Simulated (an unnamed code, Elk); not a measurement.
**RbBr: levels along high-symmetry lines**

```
CELL_PARAMETERS angstrom
0.00000 3.42750 3.42750
3.42750 0.00000 3.42750
3.42750 3.42750 0.00000
ATOMIC_POSITIONS crystal
Rb 0.00000 0.00000 0.00000
Br 0.50000 0.50000 0.50000
```

Atom numbers follow the list: Rb1, Br2.

The conventional cell has a = 6.855 Å, b = 6.855 Å, c = 6.855 Å, α = 90.00°, β = 90.00°, γ = 90.00°. Around Rb (atom 1) lie 6 Br at 3.43 Å. Around Br (atom 2) lie 6 Rb at 3.43 Å.

The cell is COD entry 1010048, as deposited and not checked against the literature; nothing was relaxed. It is an old determination, and later ones may differ.

Theory: DFT, PBE, all-electron APW+lo, Dirac cores, scalar-relativistic bands with second-variational spin-orbit coupling in Elk 11.2.3 with local patches.

Numerical set-up: a Γ-centred 7×7×7 k mesh, Fermi–Dirac smearing of 0.0136 eV, R·Kmax = 8 on the mean sphere radius, lmax = 10, no spin polarisation; local orbitals for empty d or f shells were added to the species files; the unnamed code's LAPW agrees with Elk's plain run of this crystal within 0.15 eV in the gap (where the two part, Elk's levels and gaps are left out); second-variational spin–orbit splittings of p shells run somewhat low.

Points in fractions of the reciprocal vectors of this cell: Γ (0, 0, 0), X (0.5, 0, 0.5), U (0.625, 0.25, 0.625), K (0.375, 0.375, 0.75), L (0.5, 0.5, 0.5), W (0.5, 0.25, 0.75). The path runs Γ–X–U–K–Γ–L–W–X. Energies are in eV from the top of the valence band; (×n) counts levels within 4 meV of each other, which need not be degenerate by symmetry.

**Question.** Metal or insulator at this level of theory?

**Answer.** An insulator or semiconductor: gap 4.22 eV, direct at Γ.

**Question.** Tabulate bands 24 to 29, counted from the lowest band of the run, along the path.

**Answer.** 
```json
{"k (1/Å)": "0.00", "point": "Γ", "band 24": "0.00", "band 25": "0.00", "band 26": "0.00", "band 27": "4.22", "band 28": "4.22", "band 29": "7.14"}
{"k (1/Å)": "0.18", "point": "", "band 24": "-0.13", "band 25": "-0.02", "band 26": "-0.02", "band 27": "4.53", "band 28": "4.53", "band 29": "6.88"}
{"k (1/Å)": "0.37", "point": "", "band 24": "-0.29", "band 25": "-0.07", "band 26": "-0.07", "band 27": "5.20", "band 28": "5.20", "band 29": "6.36"}
{"k (1/Å)": "0.55", "point": "", "band 24": "-0.36", "band 25": "-0.12", "band 26": "-0.12", "band 27": "5.89", "band 28": "5.89", "band 29": "5.95"}
{"k (1/Å)": "0.73", "point": "", "band 24": "-0.38", "band 25": "-0.15", "band 26": "-0.15", "band 27": "5.58", "band 28": "5.58", "band 29": "6.65"}
{"k (1/Å)": "0.92", "point": "X", "band 24": "-0.37", "band 25": "-0.16", "band 26": "-0.16", "band 27": "5.47", "band 28": "5.47", "band 29": "6.99"}
{"k (1/Å)": "1.02", "point": "", "band 24": "-0.38", "band 25": "-0.19", "band 26": "-0.19", "band 27": "5.57", "band 28": "5.57", "band 29": "7.11"}
{"k (1/Å)": "1.13", "point": "", "band 24": "-0.43", "band 25": "-0.26", "band 26": "-0.26", "band 27": "5.82", "band 28": "5.82", "band 29": "7.46"}
{"k (1/Å)": "1.24", "point": "U", "band 24": "-0.48", "band 25": "-0.33", "band 26": "-0.33", "band 27": "6.21", "band 28": "6.21", "band 29": "7.96"}
{"k (1/Å)": "1.38", "point": "", "band 24": "-0.49", "band 25": "-0.35", "band 26": "-0.35", "band 27": "6.49", "band 28": "6.49", "band 29": "7.57"}
{"k (1/Å)": "1.52", "point": "", "band 24": "-0.49", "band 25": "-0.37", "band 26": "-0.37", "band 27": "6.91", "band 28": "6.91", "band 29": "7.04"}
{"k (1/Å)": "1.66", "point": "", "band 24": "-0.49", "band 25": "-0.35", "band 26": "-0.35", "band 27": "6.49", "band 28": "6.49", "band 29": "7.57"}
{"k (1/Å)": "1.80", "point": "K", "band 24": "-0.48", "band 25": "-0.33", "band 26": "-0.33", "band 27": "6.21", "band 28": "6.21", "band 29": "7.96"}
{"k (1/Å)": "2.00", "point": "", "band 24": "-0.53", "band 25": "-0.35", "band 26": "-0.35", "band 27": "6.82", "band 28": "6.82", "band 29": "7.34"}
{"k (1/Å)": "2.19", "point": "", "band 24": "-0.50", "band 25": "-0.27", "band 26": "-0.27", "band 27": "6.35", "band 28": "6.35", "band 29": "6.93"}
{"k (1/Å)": "2.39", "point": "", "band 24": "-0.36", "band 25": "-0.15", "band 26": "-0.15", "band 27": "5.42", "band 28": "5.42", "band 29": "6.83"}
{"k (1/Å)": "2.58", "point": "", "band 24": "-0.14", "band 25": "-0.05", "band 26": "-0.05", "band 27": "4.58", "band 28": "4.58", "band 29": "7.00"}
{"k (1/Å)": "2.77", "point": "Γ", "band 24": "0.00", "band 25": "0.00", "band 26": "0.00", "band 27": "4.22", "band 28": "4.22", "band 29": "7.14"}
{"k (1/Å)": "2.93", "point": "", "band 24": "-0.10", "band 25": "-0.04", "band 26": "-0.04", "band 27": "4.47", "band 28": "4.47", "band 29": "7.07"}
{"k (1/Å)": "3.09", "point": "", "band 24": "-0.29", "band 25": "-0.14", "band 26": "-0.14", "band 27": "5.10", "band 28": "5.10", "band 29": "6.99"}
{"k (1/Å)": "3.25", "point": "", "band 24": "-0.45", "band 25": "-0.25", "band 26": "-0.25", "band 27": "5.88", "band 28": "5.88", "band 29": "7.08"}
{"k (1/Å)": "3.41", "point": "", "band 24": "-0.56", "band 25": "-0.34", "band 26": "-0.34", "band 27": "6.47", "band 28": "6.47", "band 29": "7.38"}
{"k (1/Å)": "3.57", "point": "L", "band 24": "-0.60", "band 25": "-0.37", "band 26": "-0.37", "band 27": "6.68", "band 28": "6.68", "band 29": "7.58"}
{"k (1/Å)": "3.73", "point": "", "band 24": "-0.58", "band 25": "-0.37", "band 26": "-0.37", "band 27": "6.73", "band 28": "6.73", "band 29": "7.50"}
{"k (1/Å)": "3.89", "point": "", "band 24": "-0.55", "band 25": "-0.36", "band 26": "-0.36", "band 27": "6.83", "band 28": "6.83", "band 29": "7.27"}
{"k (1/Å)": "4.05", "point": "", "band 24": "-0.49", "band 25": "-0.37", "band 26": "-0.37", "band 27": "6.91", "band 28": "6.91", "band 29": "7.04"}
{"k (1/Å)": "4.22", "point": "W", "band 24": "-0.44", "band 25": "-0.39", "band 26": "-0.39", "band 27": "6.93", "band 28": "6.93", "band 29": "6.96"}
{"k (1/Å)": "4.37", "point": "", "band 24": "-0.45", "band 25": "-0.32", "band 26": "-0.32", "band 27": "6.17", "band 28": "6.17", "band 29": "7.72"}
{"k (1/Å)": "4.52", "point": "", "band 24": "-0.40", "band 25": "-0.22", "band 26": "-0.22", "band 27": "5.66", "band 28": "5.66", "band 29": "7.22"}
{"k (1/Å)": "4.67", "point": "X", "band 24": "-0.37", "band 25": "-0.16", "band 26": "-0.16", "band 27": "5.47", "band 28": "5.47", "band 29": "6.99"}
```

**Question.** What is the character of the state at the top of the valence band on the path?

**Answer.** Br p 69 % inside the spheres, with 30 % between them (or in higher l).

**Question.** What is the character of the state at the bottom of the conduction band on the path?

**Answer.** Br s 8 %, Rb s 8 % inside the spheres, with 84 % between them (or in higher l).

Wall time of the runs with 2 atoms in the input: unnamed code, 5.3 s on one thread (processor not recorded). Some hosts were shared with other jobs. The unnamed code was a development build.
